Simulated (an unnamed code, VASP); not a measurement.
## One calculation of BP, two programs

The input INCAR:

```
PREC = Accurate
ENCUT = 520
EDIFF = 1E-6
ISMEAR = 0
SIGMA = 0.1
LREAL = F
LASPH = T
NELM = 100
ALGO = Fast
ISIF = 2
LWAVE = F
LCHARG = T
LELF = T
LVHAR = T
NBANDS = 16
```

KPOINTS

```
regular mesh
0
Gamma
  6 6 4
```

File POSCAR:

```
BP
1.0
    3.1883156361      0.0000000000      0.0000000000
   -1.5941578181      2.7611623362      0.0000000000
    0.0000000000      0.0000000000      5.2900735300
B P
2 2
Direct
    0.6666666700      0.3333333300      0.5004073400
    0.3333333300      0.6666666700      0.0004073400
    0.6666666700      0.3333333300      0.8745926600
    0.3333333300      0.6666666700      0.3745926600
```

Input for the unnamed code:

```yaml
crystal:
  lattice:
    - [3.1883156361, 0.0, 0.0]
    - [-1.5941578181, 2.7611623362, 0.0]
    - [0.0, 0.0, 5.29007353]
  atoms:
    - { symbol: B, position: [0.66666667, 0.33333333, 0.50040734] }
    - { symbol: B, position: [0.33333333, 0.66666667, 0.00040734] }
    - { symbol: P, position: [0.66666667, 0.33333333, 0.87459266] }
    - { symbol: P, position: [0.33333333, 0.66666667, 0.37459266] }
basis:
  ecutwfc: 420
kpoints:
  mp_grid: { grid: [6, 6, 4] }
hamiltonian:
  xc: lda
scf:
  occupations: { method: gaussian, width: 0.1 }
output:
  forces: true
  stress: true
  eigenvalues: true
```

Measurements of this composition are mostly on another form, of space group No. 216.

Alike in both runs: task single point; functional LDA; k mesh 6 × 6 × 4; occupations gaussian, width 0.1 eV; no spin polarisation.

```csv
,VASP,unnamed code
version,VASP 6.6.1,unnamed code
potentials or method,"VASP PAW LDA potentials, release 64 (B, P)","scalar-relativistic, plane waves, PAW"
plane-wave cutoff (eV),520,420
valence electrons in the cell,16,16
```

|  | VASP | unnamed code | unnamed code less VASP |
| --- | --- | --- | --- |
| gap on the k mesh at the Fermi level (eV) | 0.90 | 0.91 | +0.006 |
| least direct gap on the mesh (eV) | 2.72 | 2.72 | 0.000 |
| pressure (GPa) | -4.7 | -4.6 | +0.08 |
| largest component of the traceless stress (GPa) | 0.25 | 0.25 | +0.002 |
| rms of the force components (eV/Å) | 0.012 | 0.011 | -0.0008 |

Atom by atom the forces differ by 0.001 eV/Å (rms over components).

A k mesh can miss the band edges. LDA gaps usually lie below the measured ones, often by a third to a half.

Run times:

|  | unnamed code | VASP |
| --- | --- | --- |
| wall time | 0.92 s | not given |
| run on | 1 thread | 1 core |
| processor | Intel Xeon Platinum 8488C (Sapphire Rapids) | Intel Xeon Platinum 8488C (Sapphire Rapids) |
| launch command | `dft run input.yaml --threads 1 --pin off --max-ram 3072MiB --backend cpu --events-out ev --progress --plain --runs-dir out` | `mpirun -np 1 vasp_std > vasp.out` |

Each run was timed once on a shared host, so it is rough. A time includes anything else that the run computed. The unnamed code was a development build. These times show the scale of the cost.
